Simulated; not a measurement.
## Mo3Se4: a ladder of calculations

Cell of run 1: an entry of the Crystallography Open Database (COD), atoms as given.

Space group R-3:H (No. 148); a = 9.5450, c = 11.2100 Å, γ = 120.00°.

| site | Wyckoff | site symmetry | x | y | z |
| --- | --- | --- | --- | --- | --- |
| Mo | 18f | 1 | 0.8290 | 0.8479 | 0.3940 |
| Se7 | 18f | 1 | 0.9621 | 0.6724 | 0.4171 |
| Se13 | 6c | 3. | 0.0000 | 0.0000 | 0.2137 |

One atom of each set is listed; the run and its k-mesh use a cell of 14 atoms with edges of 6.66, 6.66, 6.66 Å.

Relaxed positions (PBE, cell held):

Mo (0.8288, 0.8484, 0.3944)
Se7 (0.9615, 0.6706, 0.4181)
Se13 (0.0000, 0.0000, 0.2137)

All runs are DFT with the program (plane waves and PAW, scalar-relativistic unless spin–orbit coupling is named, Γ-centred meshes, Fermi–Dirac smearing where given) in this cell.

Run 1: PBE, gradients read without the response of the cores, atoms as given; 420 eV, 5×5×5 k-points, smearing 0.05 eV.
Run 2: PBE, gradients read without the response of the cores, atoms relaxed; 420 eV, 5×5×5 k-points, smearing 0.05 eV.
Run 3: r2SCAN, gradients read without the response of the cores, at the relaxed atoms; 500 eV, 5×5×5 k-points, smearing 0.05 eV.

```csv
run,Mo V_zz (η),Se7 V_zz (η),Se13 V_zz (η)
1,2.84 (0.77),-8.17 (0.77),-2.96 (0.00)
```

The results of the other runs, out of order. V_zz in 10²¹ V/m².

```csv
result,Mo V_zz (η),Se7 V_zz (η),Se13 V_zz (η)
A,3.36 (0.60),-8.42 (0.75),-3.25 (0.00)
B,3.37 (0.58),-8.80 (0.74),-3.44 (0.00)
```

Q: Which result belongs to which run?

A: A is run 2, B is run 3. Taken one at a time, the positions of the atoms (as given or relaxed) move the tensors on these sites by up to 0.61 (largest principal value of the change, on Se7), the functional (r2SCAN with its higher cutoff) by 0.41 (Se7). Without a gap such differences can lie within the error of the k-mesh, so this order isn't firm.

Without spin–orbit coupling (the program notes it for Mo) the gradients can shift by some per cent, and by up to a factor of two, as the program warns. In runs 1, 2, 3 there is no gap above 0.1 eV, so the gradients can move by 10 % or more with the k-mesh. In run 3 the atoms aren't at the calculated equilibrium (largest force 0.36 eV/Å). Run 1: The values hang on the deposited positions: relaxing the atoms moves V_zz on Mo from 2.84 to 3.36.

Cost: 3 timed runs behind this (inputs of 14 atoms) needed 56 s to 2.3 min of wall time each, on one thread of Intel Xeon Platinum 8259CL (Skylake/Cascade Lake). Launch command: `dft run input.yaml --threads 1 --pin off --max-ram 3072MiB --backend cpu --events-out ev --progress --plain --runs-dir out`. The hosts were shared, so the times are rough. The program was a development build.
